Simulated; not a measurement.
**Two-dimensional strain map in LiH**

These are results of DFT PBEsol, scalar-relativistic, plane waves, PAW, not measurements. Settings: plane waves to 420 eV, k-mesh 10×10×10 (Γ-centred), Gaussian smearing 0.05 eV. No spin polarisation. Energies are free energies at this smearing, counted from the undisturbed cell; pressure is positive in compression.

Reference structure (as given, not relaxed at this level; it stands at -2.1 GPa):

```
CELL_PARAMETERS angstrom
0.00000 2.03250 2.03250
2.03250 0.00000 2.03250
2.03250 2.03250 0.00000
ATOMIC_POSITIONS crystal
Li 0.00000 0.00000 0.00000
H 0.50000 0.50000 0.50000
```

The cell is strained by p along both x and y and by q along z, fractional coordinates fixed. Points are written (p, q).

p was sampled at -0.080, -0.040, 0.000, 0.040, 0.080 and q at -0.080, -0.040, 0.000, 0.040, 0.080.

Q: Where on the computed points is the energy highest, and how high?

A: At (0.080, 0.080): 65.9 meV/atom.

Q: Away from (0, 0), which computed point is lowest?

A: (-0.040, 0.000): -1.0 meV/atom.

The map, in meV/atom:

```csv
p \ q,-0.080,-0.040,0.000,0.040,0.080
-0.080,30.9,19.8,17.6,21.8,30.2
-0.040,9.3,-0.3,-1.0,4.5,14.2
0.000,6.7,-1.0,0.0,7.1,18.4
0.040,17.7,12.1,15.1,24.1,37.1
0.080,38.0,34.7,39.9,50.9,65.9
```

Time and hardware: 25 of the runs behind this (PBEsol single point; inputs of 2 atoms) took 0.58 to 1.2 s of wall time each (median 1 s), on one thread (processor not recorded). The program was a development build.
